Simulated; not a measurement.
Crystal: YbNi2.

```
Yb Ni
1.0
     0.00000    3.54950    3.54950
     3.54950    0.00000    3.54950
     3.54950    3.54950    0.00000
Yb Ni
2 4
Cartesian
  5.3243 5.3243 5.3243
  3.5495 3.5495 3.5495
  2.6621 0.8874 2.6621
  2.6621 2.6621 0.8874
  0.8874 2.6621 2.6621
  0.8874 0.8874 0.8874
```

Alike in all runs: program unnamed; functional PBE; potentials or basis built-in PAW; cutoff 420 eV (not typed: the program's choice for these potentials); k mesh 6 × 6 × 6; occupations fermi-dirac, width 0.05 eV.

Starts and where they ended:

```csv
start,free energy over the lowest (meV/atom),net moment (μB),site or absolute moments (μB),gap
"collinear spin, ferromagnetic start of up to 0.75 μB; fixed moment 4.5",205.5,4.50,Yb +0.56; Ni +0.72,-
"collinear spin, ferromagnetic start of up to 2 μB; fixed moment 12",1710.4,12.00,Yb +1.58; Ni +1.59,-
"collinear spin, program default start; fixed moment 0",0.0,0.00,-,-
"collinear spin, ferromagnetic start of up to 1.25 μB; fixed moment 7.5",630.7,7.50,Yb +0.87; Ni +1.14,-
"collinear spin, ferromagnetic start of up to 1.5 μB; fixed moment 9",933.7,9.00,Yb +1.06; Ni +1.32,-
"collinear spin, ferromagnetic start of up to 0.25 μB; fixed moment 1.5",4.5,1.50,Yb +0.24; Ni +0.27,-
"collinear spin, ferromagnetic start of up to 1 μB; fixed moment 6",390.0,6.00,Yb +0.69; Ni +0.96,-
"collinear spin, ferromagnetic start of up to 0.5 μB; fixed moment 3",66.9,3.00,Yb +0.41; Ni +0.50,-
```

All polarised runs hold their moment fixed, so the table maps the energy against it. A still lower state may exist.

Caveats: spin-orbit coupling is left out, which moves the levels of the heavy elements; the total moment is fixed, so each spin has its own Fermi level; without U or exact exchange the f levels are misplaced, which can close gaps and shift moments and volumes.

Time and hardware: 8 timed runs behind this (PBE single point; inputs of 6 atoms) took 10 to 26 s of wall time each (median 20 s), on 2 threads of Arm Neoverse V1. Launch command: `dft run input.yaml --threads 2 --pin off --max-ram 5632MiB --backend cpu --events-out ev --progress --plain --runs-dir out`. The hosts were shared, so the times are rough. The program was a development build.
